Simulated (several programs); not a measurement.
## Many methods on one cell: Ag₃SI (R3)

A 5-atom cell of Ag₃SI started from a crystallographic database, relaxed with r2SCAN in the unnamed code, was computed with several methods. The symmetry is R3 (No. 146, trigonal); conventional cell a = 6.921 Å, c = 8.545 Å, 23.63 Å³ an atom. Ag is surrounded by 2 S at 2.54–2.58 Å and 2 I at 3.02–3.23 Å; S is surrounded by 6 Ag at 2.54–2.58 Å; I is surrounded by 6 Ag at 3.02–3.23 Å. The values are computed, spin-unpolarised, and not measurements.

```cif
data_structure
_symmetry_space_group_name_H-M 'R3:H'
_symmetry_Int_Tables_number 146
_cell_length_a 6.9206
_cell_length_b 6.9206
_cell_length_c 8.5452
_cell_angle_alpha 90.000
_cell_angle_beta 90.000
_cell_angle_gamma 120.000
_cell_volume 354.44
loop_
_atom_site_label
_atom_site_type_symbol
_atom_site_symmetry_multiplicity
_atom_site_Wyckoff_symbol
_atom_site_fract_x
_atom_site_fract_y
_atom_site_fract_z
_atom_site_occupancy
Ag1 Ag 9 b 0.38691 0.12726 0.14619 1
S1 S 3 a 0.33333 0.66667 0.70260 1
I1 I 3 a 0.33333 0.66667 0.16106 1
```

Gaps and times are for a single point on this cell; volume and bulk modulus come from each method's own relaxation or energy curve at fixed shape, which is too stiff where a cell has free coordinates or axes. Times are rough, from shared hosts (Arm Neoverse V2), and each method has its own mesh and cell size. A double dagger marks a value from a curve with shape and coordinates held. The energy curve of GFN1-xTB (tblite) is jagged, so its SCF state, and with it the gap, is in doubt. A star marks a curve whose lowest point is an end point. GFN1-xTB (tblite), GFN2-xTB (tblite) treat a cluster of cells at its zone centre, which samples few k points: where these miss a band edge, the gap comes out too large for that reason alone. Gaps from k meshes are read at a limited set of points (mesh, symmetry points, PBE's band edges), so each method's own least gap may be somewhat smaller. xTB and the PM methods were fitted mostly to molecules, and can miss a solid's gap by electronvolts. Minimal bases can be far off for gaps. Times of the plane-wave rungs are withheld (a dash), since they come from other jobs, hosts and meshes; the meshes of hybrids and Hartree-Fock don't converge their gaps to the digits shown. GLLB-SC's gap includes the derivative discontinuity. d marks a direct gap, i an indirect one (no mark: not told apart), a dash a value that wasn't computed or didn't pass its checks.

```json
{"method": "PBEsol", "kind": "semilocal", "gap (eV)": "–", "own volume (Å³/atom)": "22.15", "bulk modulus (GPa)": "–", "atoms computed": "5", "processor time": "–"}
{"method": "light PBE (260 eV, its own mesh)", "kind": "light plane-wave", "gap (eV)": "0.55 i", "own volume (Å³/atom)": "–", "bulk modulus (GPa)": "–", "atoms computed": "5", "processor time": "2.3 s"}
{"method": "GFN1-xTB (tblite)", "kind": "tight binding", "gap (eV)": "1.08", "own volume (Å³/atom)": "–", "bulk modulus (GPa)": "–", "atoms computed": "cluster", "processor time": "–"}
{"method": "GFN2-xTB (tblite)", "kind": "tight binding", "gap (eV)": "3.07", "own volume (Å³/atom)": "25.41‡", "bulk modulus (GPa)": "38‡", "atoms computed": "cluster", "processor time": "–"}
{"method": "PBE+SOC", "kind": "semilocal", "gap (eV)": "0.41 i", "own volume (Å³/atom)": "–", "bulk modulus (GPa)": "–", "atoms computed": "5", "processor time": "–"}
{"method": "PBE/SZV (CP2K)", "kind": "small basis", "gap (eV)": "0.69 i", "own volume (Å³/atom)": "25.88*‡", "bulk modulus (GPa)": "–", "atoms computed": "5", "processor time": "–"}
{"method": "PBE", "kind": "semilocal", "gap (eV)": "0.55 i", "own volume (Å³/atom)": "24.09", "bulk modulus (GPa)": "50‡", "atoms computed": "5", "processor time": "–"}
{"method": "LDA", "kind": "semilocal", "gap (eV)": "0.39 i", "own volume (Å³/atom)": "21.22", "bulk modulus (GPa)": "–", "atoms computed": "5", "processor time": "–"}
{"method": "PBE/DZVP (CP2K)", "kind": "small basis", "gap (eV)": "0.54 i", "own volume (Å³/atom)": "24.42‡", "bulk modulus (GPa)": "49‡", "atoms computed": "5", "processor time": "–"}
{"method": "r2SCAN", "kind": "semilocal", "gap (eV)": "0.97 i", "own volume (Å³/atom)": "23.63", "bulk modulus (GPa)": "56‡", "atoms computed": "5", "processor time": "–"}
{"method": "PBE0", "kind": "hybrid", "gap (eV)": "2.16 i", "own volume (Å³/atom)": "–", "bulk modulus (GPa)": "–", "atoms computed": "5", "processor time": "–"}
{"method": "r2SCANh", "kind": "hybrid", "gap (eV)": "1.56 i", "own volume (Å³/atom)": "–", "bulk modulus (GPa)": "–", "atoms computed": "5", "processor time": "–"}
{"method": "HSE06", "kind": "hybrid", "gap (eV)": "1.51 i", "own volume (Å³/atom)": "–", "bulk modulus (GPa)": "–", "atoms computed": "5", "processor time": "–"}
{"method": "DDH-PBE0", "kind": "hybrid", "gap (eV)": "1.25 i", "own volume (Å³/atom)": "–", "bulk modulus (GPa)": "–", "atoms computed": "5", "processor time": "–"}
{"method": "GLLB-SC (GPAW)", "kind": "model potential", "gap (eV)": "1.23", "own volume (Å³/atom)": "–", "bulk modulus (GPa)": "–", "atoms computed": "5", "processor time": "–"}
```

Against HSE06 (1.51 eV) the nearest gap at the points sampled is that of r2SCANh (+0.04 eV) and the farthest that of GFN2-xTB (tblite) (+1.56 eV). HSE06 is only a yardstick of convenience, and nearness to it can be luck.

Volumes against r2SCAN's: PBEsol -6.3 %, PBE +1.9 %, LDA -10.2 %.

Runs without a result: PM7 (MOPAC) (single point, out of time).

Only the rows marked +SOC include spin-orbit coupling.
